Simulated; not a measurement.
Compressing ScCuO2: a fit and a missing row

ScCuO2, R-3m, a = 3.167 Å, c = 16.757 Å. The structure is a COD entry; whether it is the stable form wasn't checked. The program: LDA, PAW, 420 eV, Γ-centred 12×12×12 mesh on 4 atoms, Gaussian smearing 0.02 eV; no spin polarisation. Shape and atoms are relaxed at each volume; pressure is positive in compression.

```tsv
V (Å³/atom)	P (GPa)
10.676	24.91
11.040	?
11.404	10.66
11.768	4.94
12.132	0.00
12.496	-4.29
12.860	-7.96
13.345	-12.09
```

Task: Take V0 = 12.132 Å³/atom, fit the third-order Birch–Murnaghan form to the other rows, and predict the missing pressure.

Result: With the Eulerian strain f = ½[(V0/V)^(2/3) − 1] and y = P/[3f(1 + 2f)^(5/2)], the form is the line y = B0 + 1.5 B0 (B0′ − 4) f. Rows (f, y): 0.04448, 150.9; 0.02106, 152.2; 0.01026, 152.5; -0.00976, 153.9; -0.01905, 153.5; -0.03078, 153.5. Means f = 0.002702, y = 152.75; Σ(Δf)² = 0.003889, ΣΔfΔy = -0.1450; the slope is their ratio. y = 152.9 − 37.29 f GPa, so B0 = 152.9 GPa and B0′ = 4 + 2 × (-37.29)/(3 × 152.9) = 3.84. At V = 11.040, f = 0.03245, y = 151.69 and P = 17.28 GPa. The run gave 17.27 GPa, so the fit is 0.01 GPa too high, within the rms miss on the fitted rows (0.03 GPa).

Cost: 8 runs of about 8.6 core-minutes in all, on Arm Neoverse V1 (shared hosts).